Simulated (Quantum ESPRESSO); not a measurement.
# KBr (Fm-3m) in Quantum ESPRESSO: further runs

One crystal, KBr, is run at these levels: PBE, r2SCAN, rev-vdW-DF2; tasks: band structure, single point, equation of state.

Program: Quantum ESPRESSO 7.5. These are calculated values, not measurements. Logs are shortened: lines on timing, memory, paths and dates and some standing lists are left out, and cuts for length are marked.

## 1. Starting point

The structure is cubic, space group Fm-3m (No. 225). Conventional cell: a = 6.600 Å, b = 6.600 Å, c = 6.600 Å, α = 90.00°, β = 90.00°, γ = 90.00°. Br (site symmetry m-3m) has 6 K at 3.30 Å as nearest neighbours. K (site symmetry m-3m) has 6 Br at 3.30 Å as nearest neighbours.

## 2. Band structure, PBE, spin-orbit coupling, no magnetisation

File pw.in:

```
&CONTROL
  calculation = 'scf'
  prefix = 'pwscf'
  outdir = './tmp'
  pseudo_dir = './pseudo'
  tprnfor = .true.
  tstress = .true.
  disk_io = 'low'
/
&SYSTEM
  ibrav = 0
  nat = 2
  ntyp = 2
  ecutwfc = 74
  nbnd = 28
  occupations = 'smearing'
  smearing = 'fd'
  degauss = 0.00367493
  noncolin = .true.
  lspinorb = .true.
/
&ELECTRONS
  conv_thr = 4d-10
  electron_maxstep = 120
  mixing_beta = 0.5
/
ATOMIC_SPECIES
Br    79.9040 Br.upf
K     39.0983 K.upf
CELL_PARAMETERS angstrom
   0.0000000000    3.3000000000    3.3000000000
   3.3000000000    0.0000000000    3.3000000000
   3.3000000000    3.3000000000    0.0000000000
ATOMIC_POSITIONS crystal
Br     0.5000000000    0.5000000000    0.5000000000
K      0.0000000000    0.0000000000    0.0000000000
K_POINTS automatic
7 7 7 0 0 0
```

File bands.in:

```
&CONTROL
  calculation = 'bands'
  prefix = 'pwscf'
  outdir = './tmp'
  pseudo_dir = './pseudo'
  disk_io = 'low'
  verbosity = 'high'
/
&SYSTEM
  ibrav = 0
  nat = 2
  ntyp = 2
  ecutwfc = 74
  nbnd = 28
  occupations = 'smearing'
  smearing = 'fd'
  degauss = 0.00367493
  noncolin = .true.
  lspinorb = .true.
/
&ELECTRONS
  conv_thr = 1d-08
  electron_maxstep = 120
  mixing_beta = 0.5
  diago_full_acc = .true.
/
ATOMIC_SPECIES
Br    79.9040 Br.upf
K     39.0983 K.upf
CELL_PARAMETERS angstrom
   0.0000000000    3.3000000000    3.3000000000
   3.3000000000    0.0000000000    3.3000000000
   3.3000000000    3.3000000000    0.0000000000
ATOMIC_POSITIONS crystal
Br     0.5000000000    0.5000000000    0.5000000000
K      0.0000000000    0.0000000000    0.0000000000
K_POINTS crystal
60
 0.0000000000  0.0000000000  0.0000000000 1
 0.0625000000  0.0000000000  0.0625000000 1
 0.1250000000  0.0000000000  0.1250000000 1
 0.1875000000  0.0000000000  0.1875000000 1
 0.2500000000  0.0000000000  0.2500000000 1
 0.3125000000  0.0000000000  0.3125000000 1
 0.3750000000  0.0000000000  0.3750000000 1
 0.4375000000  0.0000000000  0.4375000000 1
 0.5000000000  0.0000000000  0.5000000000 1
 0.5000000000  0.0625000000  0.5625000000 1
 0.5000000000  0.1250000000  0.6250000000 1
 0.5000000000  0.1875000000  0.6875000000 1
 0.5000000000  0.2500000000  0.7500000000 1
 0.4375000000  0.3125000000  0.7500000000 1
 0.3750000000  0.3750000000  0.7500000000 1
 0.3375000000  0.3375000000  0.6750000000 1
 0.3000000000  0.3000000000  0.6000000000 1
 0.2625000000  0.2625000000  0.5250000000 1
 0.2250000000  0.2250000000  0.4500000000 1
 0.1875000000  0.1875000000  0.3750000000 1
 0.1500000000  0.1500000000  0.3000000000 1
 0.1125000000  0.1125000000  0.2250000000 1
 0.0750000000  0.0750000000  0.1500000000 1
 0.0375000000  0.0375000000  0.0750000000 1
 0.0000000000  0.0000000000  0.0000000000 1
 0.0625000000  0.0625000000  0.0625000000 1
 0.1250000000  0.1250000000  0.1250000000 1
 0.1875000000  0.1875000000  0.1875000000 1
 0.2500000000  0.2500000000  0.2500000000 1
 0.3125000000  0.3125000000  0.3125000000 1
 0.3750000000  0.3750000000  0.3750000000 1
 0.4375000000  0.4375000000  0.4375000000 1
 0.5000000000  0.5000000000  0.5000000000 1
 0.5250000000  0.4500000000  0.5250000000 1
 0.5500000000  0.4000000000  0.5500000000 1
 0.5750000000  0.3500000000  0.5750000000 1
 0.6000000000  0.3000000000  0.6000000000 1
 0.6250000000  0.2500000000  0.6250000000 1
 0.5833333333  0.2500000000  0.6666666667 1
 0.5416666667  0.2500000000  0.7083333333 1
 0.5000000000  0.2500000000  0.7500000000 1
 0.5000000000  0.2857142857  0.7142857143 1
 0.5000000000  0.3214285714  0.6785714286 1
 0.5000000000  0.3571428571  0.6428571429 1
 0.5000000000  0.3928571429  0.6071428571 1
 0.5000000000  0.4285714286  0.5714285714 1
 0.5000000000  0.4642857143  0.5357142857 1
 0.5000000000  0.5000000000  0.5000000000 1
 0.4821428571  0.4821428571  0.5357142857 1
 0.4642857143  0.4642857143  0.5714285714 1
 0.4464285714  0.4464285714  0.6071428571 1
 0.4285714286  0.4285714286  0.6428571429 1
 0.4107142857  0.4107142857  0.6785714286 1
 0.3928571429  0.3928571429  0.7142857143 1
 0.3750000000  0.3750000000  0.7500000000 1
 0.6250000000  0.2500000000  0.6250000000 1
 0.5937500000  0.1875000000  0.5937500000 1
 0.5625000000  0.1250000000  0.5625000000 1
 0.5312500000  0.0625000000  0.5312500000 1
 0.5000000000  0.0000000000  0.5000000000 1
```

Potentials or basis: PseudoDojo 0.4 FR PBE standard.

Run with:

```sh
OMP_NUM_THREADS=1 pw.x -in pw.in > pw.out
OMP_NUM_THREADS=1 pw.x -in bands.in > bands.out
```

pw.out:

```text
This program is part of the open-source Quantum ESPRESSO suite
     for quantum simulation of materials; please cite
[... 9 lines left out ...]
     --------------------
     sticks:   dense  smooth     PW     G-vecs:    dense   smooth      PW
     Sum        1585    1585    451                41655    41655    6375

     Using Slab Decomposition

     bravais-lattice index     =            0
     lattice parameter (alat)  =       8.8192  a.u.
     unit-cell volume          =     485.0298 (a.u.)^3
     number of atoms/cell      =            2
     number of atomic types    =            2
     number of electrons       =        16.00
     number of Kohn-Sham states=           28
     kinetic-energy cutoff     =      74.0000  Ry
     charge density cutoff     =     296.0000  Ry
     scf convergence threshold =      4.0E-10
     mixing beta               =       0.5000
     number of iterations used =            8  plain     mixing
     Exchange-correlation= PBE
                           (   1   4   3   4   0   0   0)
     Non magnetic calculation with spin-orbit

     celldm(1)=   8.819172  celldm(2)=   0.000000  celldm(3)=   0.000000
     celldm(4)=   0.000000  celldm(5)=   0.000000  celldm(6)=   0.000000

     crystal axes: (cart. coord. in units of alat)
               a(1) = (   0.000000   0.707107   0.707107 )
               a(2) = (   0.707107   0.000000   0.707107 )
               a(3) = (   0.707107   0.707107   0.000000 )

     reciprocal axes: (cart. coord. in units 2 pi/alat)
               b(1) = ( -0.707107  0.707107  0.707107 )
               b(2) = (  0.707107 -0.707107  0.707107 )
               b(3) = (  0.707107  0.707107 -0.707107 )

     PseudoPot. # 1 for Br read from file:
     Br.upf
     Pseudo is Norm-conserving + core correction, Zval =  7.0
     Generated using ONCVPSP code by D. R. Hamann
     Using radial grid of 1110 points, 10 beta functions with:
                l(1) =   0
                l(2) =   0
                l(3) =   1
                l(4) =   1
                l(5) =   1
                l(6) =   1
                l(7) =   2
                l(8) =   2
                l(9) =   2
               l(10) =   2

     PseudoPot. # 2 for K  read from file:
     K.upf
     Pseudo is Norm-conserving + core correction, Zval =  9.0
     Generated using ONCVPSP code by D. R. Hamann
     Using radial grid of 2222 points, 10 beta functions with:
                l(1) =   0
                l(2) =   0
                l(3) =   1
                l(4) =   1
                l(5) =   1
                l(6) =   1
                l(7) =   2
                l(8) =   2
                l(9) =   2
               l(10) =   2

     atomic species   valence    mass     pseudopotential
     Br                7.00    79.90400     Br( 1.00)
     K                 9.00    39.09830     K ( 1.00)

     48 Sym. Ops., with inversion, found

   Cartesian axes

     site n.     atom                  positions (alat units)
         1        Br     tau(   1) = (   0.7071068   0.7071068   0.7071068  )
         2        K      tau(   2) = (   0.0000000   0.0000000   0.0000000  )

     number of k points=    20  Fermi-Dirac smearing, width (Ry)=  0.0037
                       cart. coord. in units 2pi/alat
        k(    1) = (   0.0000000   0.0000000   0.0000000), wk =   0.0029155
        k(    2) = (   0.1010153   0.1010153  -0.1010153), wk =   0.0233236
        k(    3) = (   0.2020305   0.2020305  -0.2020305), wk =   0.0233236
        k(    4) = (   0.3030458   0.3030458  -0.3030458), wk =   0.0233236
        k(    5) = (   0.2020305  -0.0000000   0.0000000), wk =   0.0174927
        k(    6) = (   0.3030458   0.1010153  -0.1010153), wk =   0.0699708
[... 12 lines left out ...]
        k(   19) = (  -0.1010153  -0.5050763   0.7071068), wk =   0.0699708
        k(   20) = (   0.0000000  -0.4040610   0.6060915), wk =   0.0699708

     Dense  grid:    41655 G-vectors     FFT dimensions: (  50,  50,  50)

     Initial potential from superposition of free atoms

     starting charge      15.9807, renormalised to      16.0000
     Starting wfcs are   18 randomized atomic wfcs +   10 random wfcs

     Self-consistent Calculation

     iteration #  1     ecut=    74.00 Ry     beta= 0.50
     Davidson diagonalization with overlap
     ethr =  1.00E-02,  avg # of iterations =  7.9

     Threshold (ethr) on eigenvalues was too large:
     Diagonalizing with lowered threshold

     Davidson diagonalization with overlap
     ethr =  2.97E-04,  avg # of iterations =  5.5

     total energy              =     -91.82498444 Ry
     estimated scf accuracy    <       0.04585715 Ry

     iteration #  2     ecut=    74.00 Ry     beta= 0.50
     Davidson diagonalization with overlap
     ethr =  2.87E-04,  avg # of iterations =  3.0
[... 47 lines left out ...]
     total energy              =     -91.83477175 Ry
     estimated scf accuracy    <          1.5E-09 Ry

     iteration #  9     ecut=    74.00 Ry     beta= 0.50
     Davidson diagonalization with overlap
     ethr =  9.17E-12,  avg # of iterations =  2.1

     End of self-consistent calculation

          k = 0.0000 0.0000 0.0000 (  5161 PWs)   bands (ev):

   -26.6563 -26.6563 -11.1703 -11.1703 -10.3123 -10.3123 -10.0464 -10.0464
   -10.0464 -10.0464   0.7846   0.7846   1.2793   1.2793   1.2793   1.2793
     5.5542   5.5542   8.7226   8.7226   8.7226   8.7226   8.7281   8.7281
     9.5431   9.5431   9.5431   9.5432

          k = 0.1010 0.1010-0.1010 (  5180 PWs)   bands (ev):

   -26.6552 -26.6552 -11.2102 -11.2102 -10.2946 -10.2946 -10.0474 -10.0474
   -10.0120 -10.0120   0.6363   0.6363   1.0810   1.0810   1.2093   1.2093
     6.0541   6.0541   8.6039   8.6039   8.9630   8.9630   8.9648   8.9648
     9.8018   9.8018   9.8098   9.8098
[... 92 lines left out ...]
          k =-0.0000-0.6061 0.6061 (  5226 PWs)   bands (ev):

   -26.6490 -26.6490 -11.1135 -11.1135 -10.3489 -10.3489 -10.1081 -10.1081
   -10.0563 -10.0563   0.2364   0.2364   0.6874   0.6874   0.9154   0.9154
     7.2539   7.2539   8.6584   8.6584  10.1435  10.1435  10.5915  10.5915
    10.6751  10.6751  11.6489  11.6489

          k = 0.4041 0.2020 0.0000 (  5217 PWs)   bands (ev):

   -26.6512 -26.6512 -11.2498 -11.2498 -10.2909 -10.2909 -10.0680 -10.0680
    -9.9547  -9.9547   0.1865   0.1865   0.7491   0.7491   0.9739   0.9739
     7.7255   7.7255   7.9543   7.9543  10.1643  10.1643  10.3345  10.3345
    10.7184  10.7184  10.9355  10.9355

          k =-0.2020-0.4041 0.6061 (  5226 PWs)   bands (ev):

   -26.6498 -26.6498 -11.2487 -11.2487 -10.2968 -10.2968 -10.0788 -10.0788
    -9.9449  -9.9449   0.1245   0.1245   0.6308   0.6308   0.8592   0.8592
     8.1367   8.1367   8.6883   8.6883   9.8194   9.8194  10.5758  10.5758
    11.0906  11.0906  11.4439  11.4440
[... 8 lines left out ...]
          k = 0.0000-0.4041 0.6061 (  5218 PWs)   bands (ev):

   -26.6491 -26.6491 -11.1863 -11.1863 -10.3242 -10.3242 -10.1026 -10.1026
    -9.9854  -9.9854   0.2400   0.2400   0.6013   0.6013   0.7847   0.7847
     8.1716   8.1716   8.9021   8.9021   9.4541   9.4541  10.1576  10.1576
    11.5522  11.5522  11.5700  11.5701

     the Fermi energy is     2.6646 ev

!    total energy              =     -91.83477175 Ry
     estimated scf accuracy    <          4.4E-11 Ry
     smearing contrib. (-TS)   =      -0.00000000 Ry
     internal energy E=F+TS    =     -91.83477175 Ry

     The total energy is F=E-TS. E is the sum of the following terms:
     one-electron contribution =     -29.05513804 Ry
     hartree contribution      =      19.27835321 Ry
     xc contribution           =     -23.26011175 Ry
     ewald contribution        =     -58.79787517 Ry

     convergence has been achieved in   9 iterations

     Forces acting on atoms (cartesian axes, Ry/au):

     atom    1 type  1   force =     0.00000000    0.00000000    0.00000000
     atom    2 type  2   force =    -0.00000000    0.00000000    0.00000000

     Total force =     0.000000     Total SCF correction =     0.000000

     Computing stress (Cartesian axis) and pressure

          total   stress  (Ry/bohr**3)                   (kbar)     P=        7.17
   0.00004874   0.00000000   0.00000000            7.17        0.00        0.00
   0.00000000   0.00004874   0.00000000            0.00        7.17        0.00
   0.00000000   0.00000000   0.00004874            0.00        0.00        7.17

=------------------------------------------------------------------------------=
   JOB DONE.
=------------------------------------------------------------------------------=
```

It took 9.1 min on 1 thread of Arm Neoverse V1, shared host; peak memory 0.33 GiB.

What came out:

| Item | Value |
| --- | --- |
| Free energy | -1249.4757 eV |
| Pressure | 0.7 GPa |
| Band gap on the k mesh | 4.27 eV, direct |
| Band gap along the path | 4.27 eV, direct |

Levels at the corners of the path, in eV from the valence-band top:
```
point  band 14  band 15  band 16  band 17  band 18  band 19
    Γ     0.00     0.00     0.00     4.27     4.27     7.44
    X    -0.52    -0.30    -0.30     5.71     5.71     7.04
    W    -0.62    -0.57    -0.57     7.20     7.20     7.25
    K    -0.70    -0.42    -0.42     6.43     6.43     7.99
    Γ     0.00     0.00     0.00     4.27     4.27     7.44
    L    -0.60    -0.35    -0.35     6.43     6.43     8.07
    U    -0.70    -0.42    -0.42     6.43     6.43     7.99
    W    -0.62    -0.57    -0.57     7.20     7.20     7.25
    L    -0.60    -0.35    -0.35     6.43     6.43     8.07
    K    -0.70    -0.42    -0.42     6.43     6.43     7.99
    U    -0.70    -0.42    -0.42     6.43     6.43     7.99
    X    -0.52    -0.30    -0.30     5.71     5.71     7.04
```

Caveat: some levels on the path didn't converge.

(Continued in part 2 of 2.)
